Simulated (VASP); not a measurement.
# KCrO2 (R-3m) in VASP: a series of runs, part 2 of 3

VASP 6.6.1. Earlier steps stand in the parts before.

**4. Single point, PBEsol+U, collinear spin, ferromagnetic start**

Input file INCAR:

```
SYSTEM = KCrO2
PREC = Accurate
ENCUT = 450
EDIFF = 1E-6
ISMEAR = 0
SIGMA = 0.05
LREAL = .False.
LASPH = .True.
NELM = 150
ALGO = Normal
ISIF = 2
LWAVE = .False.
LCHARG = .False.
ISPIN = 2
MAGMOM = 1 1 0 0 0 0 0 0
LORBIT = 11
LMAXMIX = 4
LDAU = .True.
LDAUTYPE = 2
LDAUL = 2 -1 -1
LDAUU = 3.5 0 0
LDAUJ = 0 0 0
LDAUPRINT = 1
GGA = PS
```

Input file KPOINTS:

```
Automatic mesh
0
Gamma
  9 9 5
  0 0 0
```

Input file POSCAR:

```
KCrO2
1.0
    1.5221224600      0.8787978100      5.9640704700
   -1.5221224600      0.8787978100      5.9640704700
    0.0000000000     -3.5151912600     11.9281409400
Cr K O
2 2 4
Direct
    0.5000000000      0.5000000000      0.2500000000
    0.5000000000      0.5000000000      0.7500000000
    0.0000000000      0.0000000000      0.0000000000
    0.0000000000      0.0000000000      0.5000000000
    0.2241000000      0.2241000000      0.1120500000
    0.7759000000      0.7759000000      0.3879500000
    0.2241000000      0.2241000000      0.6120500000
    0.7759000000      0.7759000000      0.8879500000
```

Potentials or basis: VASP PAW PBE potentials, release 64 (Cr_pv, K_sv, O).

Launch:

```console
$ cat potpaw_PBE.64/Cr_pv/POTCAR potpaw_PBE.64/K_sv/POTCAR potpaw_PBE.64/O/POTCAR > POTCAR
$ mpirun -np 1 vasp_std > vasp.out
```

OUTCAR:

```text
SYSTEM = KCrO2
   PREC = Accurate
   ENCUT = 450
   EDIFF = 1E-6
   ISMEAR = 0
   LREAL = .False.
   LASPH = .True.
   NELM = 150
   ISIF = 2
   ISPIN = 2
   LORBIT = 11
   GGA = PS

 ion  position               nearest neighbor table
   1  0.500  0.500  0.250-   6 2.04   6 2.04   5 2.04   5 2.04   7 2.04   8 2.04   2 3.04   2 3.04
                             2 3.04   2 3.04   3 3.46   4 3.46   3 3.46   4 3.46   3 3.46   4 3.46
   2  0.500  0.500  0.750-   7 2.04   7 2.04   8 2.04   8 2.04   6 2.04   5 2.04   1 3.04   1 3.04
                             1 3.04   1 3.04   4 3.46   3 3.46   3 3.46   4 3.46   3 3.46   4 3.46
   3  0.000  0.000  0.000-   5 2.63   5 2.63   8 2.63   8 2.63   6 2.63   7 2.63   4 3.04   4 3.04
                             4 3.04   4 3.04   2 3.46   1 3.46   2 3.46   1 3.46   2 3.46   1 3.46
   4  0.000  0.000  0.500-   6 2.63   6 2.63   7 2.63   7 2.63   5 2.63   8 2.63   3 3.04   3 3.04
                             3 3.04   3 3.04   1 3.46   2 3.46   2 3.46   1 3.46   2 3.46   1 3.46
   5  0.224  0.224  0.112-   1 2.04   1 2.04   2 2.04   3 2.63   3 2.63   4 2.63
   6  0.776  0.776  0.388-   1 2.04   1 2.04   2 2.04   4 2.63   4 2.63   3 2.63
   7  0.224  0.224  0.612-   2 2.04   2 2.04   1 2.04   4 2.63   4 2.63   3 2.63
   8  0.776  0.776  0.888-   2 2.04   2 2.04   1 2.04   3 2.63   3 2.63   4 2.63

  LATTYP: Found a base centered monoclinic cell.
 ALAT       =    12.0569352925
 B/A-ratio  =     0.2524891149
 C/A-ratio  =     0.4373239760
 COS(beta)  =    -0.1457746581

  Lattice vectors:

 A1 = (   1.5221224600,   0.8787978100,   5.9640704700)
 A2 = (  -1.5221224600,   0.8787978100,   5.9640704700)
 A3 = (   0.0000000000,  -5.2727868800,   0.0000000000)

Analysis of symmetry for initial positions (statically):
=====================================================================
 Subroutine PRICEL returns following result:

  LATTYP: Found a trigonal (rhomboedric) cell.
 ALAT       =     6.2176586385
 COS(alpha) =     0.8801396792
[... 12 lines left out ...]
 Subroutine GETGRP returns: Found  4 space group operations
 (whereof  4 operations were pure point group operations)
 out of a pool of  4 trial point group operations.

The static configuration has the point symmetry C_2h.

Analysis of symmetry for dynamics (positions and initial velocities):
=====================================================================
 Subroutine PRICEL returns following result:

  LATTYP: Found a trigonal (rhomboedric) cell.
 ALAT       =     6.2176586385
 COS(alpha) =     0.8801396792
[... 12 lines left out ...]
 Subroutine GETGRP returns: Found  4 space group operations
 (whereof  4 operations were pure point group operations)
 out of a pool of  4 trial point group operations.

The dynamic configuration has the point symmetry C_2h.

Analysis of structural, dynamic, and magnetic symmetry:
=====================================================================
 Subroutine PRICEL returns following result:

  LATTYP: Found a trigonal (rhomboedric) cell.
 ALAT       =     6.2176586385
 COS(alpha) =     0.8801396792
[... 12 lines left out ...]
 Subroutine GETGRP returns: Found  4 space group operations
 (whereof  4 operations were pure point group operations)
[... 205 lines left out ...]
  o =  0.0479  v =  0.0000  0.0000  0.0000  0.0000  0.0000 -0.7572  0.0000  0.0000  0.6532 -0.0000      0.0000  0.0000  0.0000  0.0000  0.0000  0.0000  0.0000  0.0000  0.0000  0.0000
  o =  0.0479  v =  0.0000  0.0000  0.0000  0.0000  0.0000  0.0000  0.6532  0.0000  0.0000 -0.7572      0.0000  0.0000  0.0000  0.0000  0.0000  0.0000  0.0000  0.0000  0.0000  0.0000
  o =  0.2046  v =  0.0000  0.0000  0.0000  0.0000  0.0000 -0.6532  0.0000 -0.0000 -0.7572  0.0000      0.0000  0.0000  0.0000  0.0000  0.0000  0.0000  0.0000  0.0000  0.0000  0.0000
  o =  0.2046  v =  0.0000  0.0000  0.0000  0.0000  0.0000  0.0000 -0.7572 -0.0000  0.0000 -0.6532      0.0000  0.0000  0.0000  0.0000  0.0000  0.0000  0.0000  0.0000  0.0000  0.0000
  o =  0.3143  v = -0.6253 -0.0000  0.0000 -0.7804 -0.0000  0.0000  0.0000  0.0000  0.0000  0.0000      0.0000  0.0000  0.0000  0.0000  0.0000  0.0000  0.0000  0.0000  0.0000  0.0000
  o =  0.3143  v =  0.0000 -0.7804  0.0000  0.0000 -0.6253  0.0000  0.0000  0.0000  0.0000  0.0000      0.0000  0.0000  0.0000  0.0000  0.0000  0.0000  0.0000  0.0000  0.0000  0.0000
  o =  0.9404  v = -0.0000 -0.0000  1.0000  0.0000  0.0000  0.0000  0.0000  0.0000  0.0000  0.0000      0.0000  0.0000  0.0000  0.0000  0.0000  0.0000  0.0000  0.0000  0.0000  0.0000
  o =  0.9476  v =  0.7804 -0.0000 -0.0000 -0.6253  0.0000  0.0000  0.0000  0.0000  0.0000  0.0000      0.0000  0.0000  0.0000  0.0000  0.0000  0.0000  0.0000  0.0000  0.0000  0.0000
  o =  0.9476  v = -0.0000 -0.6253 -0.0001  0.0000  0.7804  0.0000  0.0000  0.0000  0.0000  0.0000      0.0000  0.0000  0.0000  0.0000  0.0000  0.0000  0.0000  0.0000  0.0000  0.0000

 number of electron      65.9999998 magnetization       6.0001083

 Free energy of the ion-electron system (eV)
  ---------------------------------------------------
  ext. energy  EPLUGINS =         0.00000000
  ---------------------------------------------------
  free energy    TOTEN  =       -54.03442458 eV

  energy without entropy =      -54.03442458  energy(sigma->0) =      -54.03442458

 E-fermi :   4.4062     XC(G=0): -11.3858

 val. band max:        4.1435283958   @ k =   0.3333   0.3333   0.0000
 cond. band min:       7.0605815531   @ k =   0.2222   0.2222   0.0000
 fundamental gap:      2.9170531573
 Fermi energy:         4.4061572408

 spin component 1

 k-point     1 :       0.0000    0.0000    0.0000
  band No.  band energies     occupation
      1     -39.3609      1.00000
      2     -39.2716      1.00000
      3     -39.2541      1.00000
      4     -39.2473      1.00000
      5     -39.2226      1.00000
      6     -39.2226      1.00000
[... 2057 lines left out ...]
     39       9.7342      0.00000
     40       9.7663      0.00000

 [... further k-points ...]

------------------------ aborting loop because EDIFF is reached ----------------------------------------

  FORCE on cell =-STRESS in cart. coord.  units (eV):
  Direction    XX          YY          ZZ          XY          YZ          ZX
  --------------------------------------------------------------------------------------
  -------------------------------------------------------------------------------------
  Total        0.9475998      0.9459153     -1.2441719      0.0000000      0.0003491      0.0000000
  in kB       15.8588967     15.8307043    -20.8222849      0.0000000      0.0058431      0.0000000
  external PRESSURE =       3.6224387 kB  Pullay stress =       0.0000000 kB

 VOLUME and BASIS-vectors are now :
 -----------------------------------------------------------------------------
  energy-cutoff  :      450.00
  volume of cell :       95.73
      direct lattice vectors                 reciprocal lattice vectors
     1.522122460  0.878797810  5.964070470     0.328488682  0.189653028  0.055890241
    -1.522122460  0.878797810  5.964070470    -0.328488682  0.189653028  0.055890241
     0.000000000 -3.515191260 11.928140940     0.000000000 -0.189653028  0.027945120

 POSITION                                       TOTAL-FORCE (eV/Angst)
 -----------------------------------------------------------------------------------
      0.00000     -0.00000      8.94611         0.000000     -0.000000     -0.000000
      0.00000     -1.75760     14.91018        -0.000000     -0.000000     -0.000000
      0.00000      0.00000      0.00000        -0.000000     -0.000000     -0.000000
      0.00000     -1.75760      5.96407        -0.000000     -0.000000     -0.000000
      0.00000     -0.00000      4.00964        -0.000000     -0.000009      0.021215
      0.00000     -0.00000     13.88257        -0.000000      0.000009     -0.021215
      0.00000     -1.75760      9.97372        -0.000000     -0.000009      0.021215
      0.00000     -1.75760     19.84664        -0.000000      0.000009     -0.021215
 -----------------------------------------------------------------------------------
    total drift:                               -0.000000      0.000000     -0.000000

  FREE ENERGIE OF THE ION-ELECTRON SYSTEM (eV)
  ---------------------------------------------------
  free  energy   TOTEN  =       -54.0344245843 eV

  energy  without entropy=      -54.0344245843  energy(sigma->0) =      -54.03442458

 total charge

# of ion       s       p       d       tot
------------------------------------------
    1        0.291   6.333   3.986  10.610
    2        0.291   6.333   3.986  10.610
    3        1.968   5.587   0.069   7.624
    4        1.968   5.587   0.069   7.624
    5        1.559   3.468   0.000   5.026
    6        1.559   3.468   0.000   5.026
    7        1.559   3.468   0.000   5.026
    8        1.559   3.468   0.000   5.026
--------------------------------------------------
tot         10.752  37.710   8.111  56.573

 magnetization (x)

# of ion       s       p       d       tot
------------------------------------------
    1        0.028   0.030   2.907   2.965
    2        0.028   0.030   2.907   2.965
    3        0.000  -0.002   0.001  -0.001
    4        0.000  -0.002   0.001  -0.001
    5       -0.003  -0.033   0.000  -0.036
    6       -0.003  -0.033   0.000  -0.036
    7       -0.003  -0.033   0.000  -0.036
    8       -0.003  -0.033   0.000  -0.036
--------------------------------------------------
tot          0.046  -0.076   5.815   5.784
```

It took 57 min on 1 thread of Intel Xeon Platinum 8488C (Sapphire Rapids), shared host; peak memory 0.96 GiB.

Results:

- Free energy: -54.0344 eV
- Largest force: 0.021 eV/Å
- Band gap on the k mesh: 2.92 eV
- Net moment: 6.00 μB per cell
- Site moments: Cr +2.96; K -0.00; O -0.04 μB
- Valence electrons inside the program's atomic spheres: Cr 10.61; K 7.62; O 5.03

Forces on the atoms (eV/Å):
```
Cr   0.000  0.000  0.000
Cr   0.000  0.000  0.000
K    0.000  0.000  0.000
K    0.000  0.000  0.000
O    0.000  0.000  0.021
O    0.000  0.000 -0.021
O    0.000  0.000  0.021
O    0.000  0.000 -0.021
```

Levels at points of the mesh, in eV from the valence-band top:
Spin up:
| k point | band 32 | band 33 | band 34 | band 35 | band 36 | band 37 | band 38 | band 39 | band 40 |
| --- | --- | --- | --- | --- | --- | --- | --- | --- | --- |
| (0.00, 0.00, 0.00) | -1.11 | -1.11 | -1.06 | -0.62 | -0.32 | 3.50 | 3.79 | 3.79 | 3.79 |
Spin down:
```tsv
k point	band 26	band 27	band 28	band 29	band 30	band 31	band 32	band 33	band 34	band 35
(0.00, 0.00, 0.00)	-2.30	-2.26	-1.25	-1.15	-1.15	3.65	3.91	4.14	4.14	4.32
```

Eigenvalues of the final occupation matrices:
| site | spin | trace | eigenvalues |
| --- | --- | --- | --- |
| site 1 d | 1 | 3.46 | 0.31 0.31 0.94 0.95 0.95 |
| site 1 d | 2 | 0.55 | 0.05 0.05 0.05 0.20 0.20 |
| site 2 d | 1 | 3.46 | 0.31 0.31 0.94 0.95 0.95 |
| site 2 d | 2 | 0.55 | 0.05 0.05 0.05 0.20 0.20 |

Caveat: the cutoff is under 1.25 times the usual one of these potentials, so pressure, stress and relaxed cells hold a basis-set (Pulay) error; the PAW data sets were made with another functional, which shifts forces and pressure a little; an odd mesh through Γ misses points on the zone boundary, where band edges often lie; only a ferromagnetic start was run, and an antiferromagnetic order may lie lower in energy.

(Continued in part 3 of 3.)
